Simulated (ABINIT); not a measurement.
# MgO2 (Pa-3) in ABINIT: equation of state with PBEsol

Aim: the equation of state of MgO2 with PBEsol.

All numbers are computed with ABINIT 10.8.3 (patched build); they aren't measurements. Logs are shortened: lines on timing, memory, paths and dates and some standing lists are left out, and cuts for length are marked. The log counts tension as positive stress, the text compression.

## Step 1: The structure

Symmetry: Pa-3, No. 205, cubic system. Conventional cell: a = 4.829 Å, b = 4.829 Å, c = 4.829 Å, α = 90.00°, β = 90.00°, γ = 90.00°. Mg (site symmetry -3) is surrounded by 6 O at 2.07 Å. Around O (site symmetry 3) lie 1 O at 1.50 Å.

The cell is a database's computed one.

## Step 2: Equation of state, PBEsol

run.abi reads:

```
ndtset 7
getwfk -1
scalecart1 3*0.9795861087
scalecart2 3*0.9864848297
scalecart3 3*0.9932883884
scalecart4 3*1.0000000000
scalecart5 3*1.0066227096
scalecart6 3*1.0131594038
scalecart7 3*1.0196128224

pp_dirpath "./"
pseudos "Mg.GGA_PBE-JTH.xml, O.GGA_PBE-JTH.xml"

acell 3*1.0 Angstrom
rprim
     4.8286124700     0.0000000000     0.0000000000
     0.0000000000     4.8286124700     0.0000000000
     0.0000000000     0.0000000000     4.8286124700
ntypat 2
znucl 12 8
natom 12
typat 1 1 1 1 2 2 2 2 2 2 2 2
xred
     0.0000000000     0.0000000000     0.0000000000
     0.5000000000     0.0000000000     0.5000000000
     0.5000000000     0.5000000000     0.0000000000
     0.0000000000     0.5000000000     0.5000000000
     0.5894244400     0.9105755600     0.0894244400
     0.9105755600     0.0894244400     0.5894244400
     0.0894244400     0.5894244400     0.9105755600
     0.4105755600     0.4105755600     0.4105755600
     0.5894244400     0.5894244400     0.5894244400
     0.9105755600     0.4105755600     0.0894244400
     0.0894244400     0.9105755600     0.4105755600
     0.4105755600     0.0894244400     0.9105755600

ecut 625.861884 eV
pawecutdg 45.0
pawxcdev 0
pawovlp 30

kptopt 1
ngkpt 3 3 3
nshiftk 1
shiftk 0.0 0.0 0.0

ixc -116133

nband 53
occopt 3
tsmear 0.05 eV

nstep 100
tolvrs 1.0e-9

iomode 3
prtwf 1
prtden 0
prteig 0
prtebands 0
prtvol 2
```

Potentials or basis: JTH PAW PBE v2.0.

On the command line:

```
$ abinit run.abi > log 2>&1
```

run.abo:

```text
.Version 10.8.3 of ABINIT
 DATASET    1 : space group Pa -3 (#205); Bravais cP (primitive cubic)
================================================================================
 Values of the parameters that define the memory need for DATASET  1.
     intxc =       0    ionmov =       0      iscf =      17    lmnmax =       8
     lnmax =       4     mgfft =      40  mpssoang =       2    mqgrid =    3001
     natom =      12  nloc_mem =       2    nspden =       1   nspinor =       1
    nsppol =       1      nsym =      24    n1xccc =       1    ntypat =       2
    occopt =       3   xclevel =       2
       mpw =        3764          nfft =       64000          nkpt =           4
 PAW method is used; the additional fine FFT grid is defined by:
   mgfftf=        54    nfftf =    157464
================================================================================
================================================================================
[... 71 lines left out ...]
 DATASET    7 : space group Pa -3 (#205); Bravais cP (primitive cubic)
================================================================================
 Values of the parameters that define the memory need for DATASET  7.
     intxc =       0    ionmov =       0      iscf =      17    lmnmax =       8
     lnmax =       4     mgfft =      45  mpssoang =       2    mqgrid =    3001
     natom =      12  nloc_mem =       2    nspden =       1   nspinor =       1
    nsppol =       1      nsym =      24    n1xccc =       1    ntypat =       2
    occopt =       3   xclevel =       2
       mpw =        4254          nfft =       91125          nkpt =           4
 PAW method is used; the additional fine FFT grid is defined by:
   mgfftf=        60    nfftf =    216000
================================================================================
================================================================================

--------------------------------------------------------------------------------
------------- Echo of variables that govern the present computation ------------
--------------------------------------------------------------------------------
 -outvars: echo values of preprocessed input variables --------
            acell      1.8897261259E+00  1.8897261259E+00  1.8897261259E+00 Bohr
              amu      2.43050000E+01  1.59994000E+01
             ecut      2.30000000E+01 Hartree
           getwfk          -1
              ixc     -116133
           jdtset        1    2    3    4    5    6    7
         kptrlatt        3    0    0      0    3    0      0    0    3
          kptrlen1     2.68154501E+01
          kptrlen2     2.70042976E+01
          kptrlen3     2.71905400E+01
          kptrlen4     2.73742654E+01
[... 303 lines left out ...]

================================================================================

--- !BeginCycle
iteration_state: {dtset: 1, }
solver: {iscf: 17, nstep: 100, nline: 4, wfoptalg: 10, }
tolerances: {tolvrs: 1.00E-09, }
...
[... 344 lines left out ...]
 getcut: wavevector=  0.0000  0.0000  0.0000  ngfft=  60  60  60
         ecut(hartree)=     45.000   => boxcut(ratio)=   2.20733

 getcut : COMMENT -
  Note that boxcut > 2.2 ; recall that boxcut=Gcut(box)/Gcut(sphere) = 2
  is sufficient for exact treatment of convolution.
  Such a large boxcut is a waste : you could raise ecut
  e.g. ecut=   54.813685 Hartrees makes boxcut=2

--------------------------------------------------------------------------------

-inwffil : will read wavefunctions from disk file runo_DS1_WFK.nc

================================================================================
[... 2085 lines left out ...]
-Cartesian components of stress tensor (GPa)         [Pressure= -7.4026E+00 GPa]
- sigma(1 1)=  7.40256777E+00  sigma(3 2)=  0.00000000E+00
- sigma(2 2)=  7.40256777E+00  sigma(3 1)=  0.00000000E+00
- sigma(3 3)=  7.40256777E+00  sigma(2 1)=  0.00000000E+00

== END DATASET(S) ==============================================================
================================================================================

 -outvars: echo values of variables after computation  --------
            acell      1.8897261259E+00  1.8897261259E+00  1.8897261259E+00 Bohr
           etotal1    -3.8265980052E+02
           etotal2    -3.8266455611E+02
           etotal3    -3.8266745098E+02
           etotal4    -3.8266859392E+02
           etotal5    -3.8266816990E+02
           etotal6    -3.8266632824E+02
           etotal7    -3.8266321451E+02
            fcart1     2.2587545260E-21  6.7762635780E-21 -0.0000000000E+00
                       2.2587545260E-21  6.7762635780E-21 -0.0000000000E+00
                       2.2587545260E-21  6.7762635780E-21 -0.0000000000E+00
                       2.2587545260E-21  6.7762635780E-21 -0.0000000000E+00
                       2.0215890030E-04 -2.0215890030E-04  2.0215890030E-04
                      -2.0215890030E-04  2.0215890030E-04  2.0215890030E-04
                       2.0215890030E-04  2.0215890030E-04 -2.0215890030E-04
                      -2.0215890030E-04 -2.0215890030E-04 -2.0215890030E-04
                       2.0215890030E-04  2.0215890030E-04  2.0215890030E-04
                      -2.0215890030E-04 -2.0215890030E-04  2.0215890030E-04
[... 178 lines left out ...]
                       4.4546759877E+00  2.0085989221E+00  4.3747814358E-01
                       4.3747814358E-01  4.4546759877E+00  2.0085989221E+00
                       2.0085989221E+00  4.3747814358E-01  4.4546759877E+00
           xangst7     0.0000000000E+00  0.0000000000E+00  0.0000000000E+00
                       2.4616575944E+00  0.0000000000E+00  2.4616575944E+00
                       2.4616575944E+00  2.4616575944E+00  0.0000000000E+00
                       0.0000000000E+00  2.4616575944E+00  2.4616575944E+00
                       2.9019222981E+00  4.4830504851E+00  4.4026470370E-01
                       4.4830504851E+00  4.4026470370E-01  2.9019222981E+00
                       4.4026470370E-01  2.9019222981E+00  4.4830504851E+00
                       2.0213928907E+00  2.0213928907E+00  2.0213928907E+00
                       2.9019222981E+00  2.9019222981E+00  2.9019222981E+00
                       4.4830504851E+00  2.0213928907E+00  4.4026470370E-01
                       4.4026470370E-01  4.4830504851E+00  2.0213928907E+00
                       2.0213928907E+00  4.4026470370E-01  4.4830504851E+00
             xred      0.0000000000E+00  0.0000000000E+00  0.0000000000E+00
                       5.0000000000E-01  0.0000000000E+00  5.0000000000E-01
                       5.0000000000E-01  5.0000000000E-01  0.0000000000E+00
                       0.0000000000E+00  5.0000000000E-01  5.0000000000E-01
                       5.8942444000E-01  9.1057556000E-01  8.9424440000E-02
                       9.1057556000E-01  8.9424440000E-02  5.8942444000E-01
                       8.9424440000E-02  5.8942444000E-01  9.1057556000E-01
                       4.1057556000E-01  4.1057556000E-01  4.1057556000E-01
                       5.8942444000E-01  5.8942444000E-01  5.8942444000E-01
                       9.1057556000E-01  4.1057556000E-01  8.9424440000E-02
                       8.9424440000E-02  9.1057556000E-01  4.1057556000E-01
                       4.1057556000E-01  8.9424440000E-02  9.1057556000E-01
 Calculation completed.
```

It took 5.5 min on 1 thread of Arm Neoverse V2, shared host; peak memory 0.22 GiB.

Results:

* Equilibrium volume: 9.42 Å³/atom
* Bulk modulus at fixed shape and positions: 149 GPa
* Pressure derivative of the bulk modulus: 3.9 (rough: it moves with the points fitted)

Energy against volume, from the lowest point:
| volume (Å³/atom) | energy (meV/atom) |
| --- | --- |
| 8.819 | 19.94 |
| 9.007 | 9.16 |
| 9.194 | 2.59 |
| 9.382 | 0.00 |
| 9.569 | 0.96 |
| 9.757 | 5.14 |
| 9.945 | 12.20 |

Caveat: the k mesh is coarse (spacing up to 0.43 Å⁻¹), so the values aren't converged; pressures at fixed basis lie under the slope of the energies; the cell was scaled at fixed shape and fractional positions, which overstates the stiffness of a crystal with free parameters, most of all of layers and chains; the PAW data sets were made with another functional, which shifts forces and pressure a little; the atomic spheres overlap.
